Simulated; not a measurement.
**Relaxing Zn13Rh**

Level of theory: DFT PBE, scalar-relativistic, plane waves, PAW. Cutoff 420 eV, Γ-centred k mesh, Gaussian smearing, no spin polarisation in the final step.

The start is a database structure of Zn13Rh, space group C2/m (No. 12).

```
Zn Rh
1.0
     5.37960   -3.71494    0.00000
     5.37960    3.71494    0.00000
    -1.01518    0.00000    5.00874
Zn Rh
13 1
Direct
  0.00000 0.00000 0.00000
  0.61525 0.22539 0.67572
  0.77461 0.38475 0.32428
  0.38475 0.77461 0.32428
  0.22539 0.61525 0.67572
  0.36169 0.99833 0.80132
  0.00167 0.63831 0.19868
  0.63831 0.00167 0.19868
  0.99833 0.36169 0.80132
  0.77720 0.77720 0.63534
  0.22280 0.22280 0.36466
  0.61245 0.61245 0.93084
  0.38755 0.38755 0.06916
  0.00000 0.00000 0.50000
```

Steps on the 4×4×4 mesh (14 atoms). 4 of 4 steps are shown, and the free energy counts from the last. Trial steps that were taken back and renewals of the plane-wave basis can be among the rows.

| step | ΔF (meV/atom) | V (Å³/atom) | P (GPa) | largest force component (eV/Å) |
| --- | --- | --- | --- | --- |
| 1 | 11.9 | 14.30 | 4.36 | 0.075 |
| 2 | 1.6 | 14.79 | 0.82 | 0.050 |
| 3 | 0.5 | 14.93 | -0.01 | 0.032 |
| 4 | 0.0 | 14.93 | 0.00 | 0.032 |

A final relaxation ran on a 6×6×8 mesh. The relaxed crystal, C2/m (No. 12):

Space group C2/m (No. 12). a = 10.955 Å, b = 7.540 Å, c = 5.161 Å, α = 90.00°, β = 101.46°, γ = 90.00°
| atom | site | symmetry | x | y | z |
| --- | --- | --- | --- | --- | --- |
| Zn | 2a | 2/m | 0.0000 | 0.0000 | 0.0000 |
| Zn | 8j | 1 | 0.4198 | 0.8041 | 0.6762 |
| Zn | 8j | 1 | 0.6797 | 0.3184 | 0.8022 |
| Zn | 4i | m | 0.7768 | 0.0000 | 0.6328 |
| Zn | 4i | m | 0.6123 | 0.0000 | 0.9290 |
| Rh | 2c | 2/m | 0.0000 | 0.0000 | 0.5000 |

For Zn13Rh, the volume per atom is 14.92 Å³ and the density is 7.57 g/cm³. The energy over the elements is -0.13 eV/atom and the gap on the 6×6×8 mesh is 0 eV (a metal).

Energies over the elements count from the elements' standard structures at the same level, with no empirical corrections.

The final run used a 6×6×8 mesh on its 14-atom cell and 0.10 eV smearing. For metals, differences of a few meV/atom aren't resolved.

Symmetry constrained the relaxation, so the result can be a saddle point.

Cost: 3 runs of about 7.5 core-minutes in all, on AMD EPYC 9R45 (Zen 5) (shared hosts).